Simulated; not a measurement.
# Structures of AgSbTe$_{2}$: which is lowest?

Plane-wave DFT with scalar-relativistic PAW potentials, cutoff 420 eV, Γ-centred meshes chosen by cell and gap, Gaussian smearing with energies taken to zero width. Every cell was relaxed (cell and atoms) in a run of its own, within the symmetry of its start. Functional: PBEsol.

Relaxed structures (starts from databases or built by putting these elements on another compound's sites):
A. P4/mmm, 4 atoms in the computed cell, a = 4.253 Å, c = 5.979 Å; sites (symmetry × multiplicity) Ag 4/mmm × 1, Sb 4/mmm × 1, Te 4/mmm × 1 + 4/mmm × 1; start: database
B. R-3m, 4 atoms in the computed cell, a = 4.280 Å, c = 20.383 Å; sites (symmetry × multiplicity) Ag -3m × 3, Sb -3m × 3, Te 3m × 6; start: database

**Question.** Rank them by energy. Could pressure change the order?

**Answer.**
```tsv
structure	group	E − E(lowest) (meV/atom)	V (Å³/atom)	gap on mesh (eV)
B	R-3m	0.0	26.95	0.00
A	P4/mmm	53	27.04	0.00
```

B is lowest, 53 meV/atom under A. The lowest is also the densest of these, so pressure wouldn't bring one of the others in at first order. Other structures may lie lower than all of these, and vibrations aren't counted.

Spin-orbit coupling is left out, which matters for the bands of heavy elements.

Time and hardware: of two timed runs behind this (PBEsol cell relaxation; inputs of 4 atoms), the shorter needed 53 s of wall time and the longer 3.2 min, on 1 to 2 threads of Arm Neoverse V2 (where recorded). Some hosts were shared with other jobs. The program was a development build.
